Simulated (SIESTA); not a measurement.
Hf:

```
Hf
1.0
    -1.80500    1.80500    1.80500
     1.80500   -1.80500    1.80500
     1.80500    1.80500   -1.80500
Hf
1
Cartesian
  0.0000 0.0000 0.0000
```

This isn't the form of Hf at room conditions, which is hcp.

| Quantity | Value |
| --- | --- |
| Program | SIESTA 5.4.2 |
| Task | single point |
| Functional | PBE |
| Potentials or basis | PseudoDojo 0.4 standard (PBE files) |
| Basis | DZP (energy shift 0.003 Ry; two zetas on semicore shells) |
| Grid cutoff | 800 Ry |
| Energy shift | 0.003 Ry |
| k mesh | 10 × 10 × 10 |
| Occupations | fermi-dirac, width 0.05 eV |
| Spin | no spin polarisation |

On this cell: pressure -5.2 GPa; band gap on the k mesh none (metal or under the smearing width).

The same run follows on a disturbed copy (cell strained at random at fixed volume):

```
Hf
1.0
    -1.73538    1.78809    1.84034
     1.76840   -1.76106    1.84632
     1.78180    1.80748   -1.81331
Hf
1
Direct
  0.98347 0.99320 0.98959
```

What changes?

The energy (extrapolated to zero smearing) moves by +2.2 meV/atom; pressure -5.1 GPa; band gap on the k mesh none (metal or under the smearing width).

Stress tensor (GPa, compression positive):
```
-5.87 -1.23 -0.95
-1.23 -5.22 -0.78
-0.95 -0.78 -4.26
```

Caveats: short orbitals over semicore shells can move pressures by several GPa; the basis of atomic orbitals isn't converged, which shifts pressures, moduli and gaps.

Run times: two timed runs behind this (PBE single point) took 36 s of wall time each, on one thread of Arm Neoverse V1. Launch command: `siesta < Hf.fdf > Hf.out 2>&1`. The hosts were shared with other jobs.
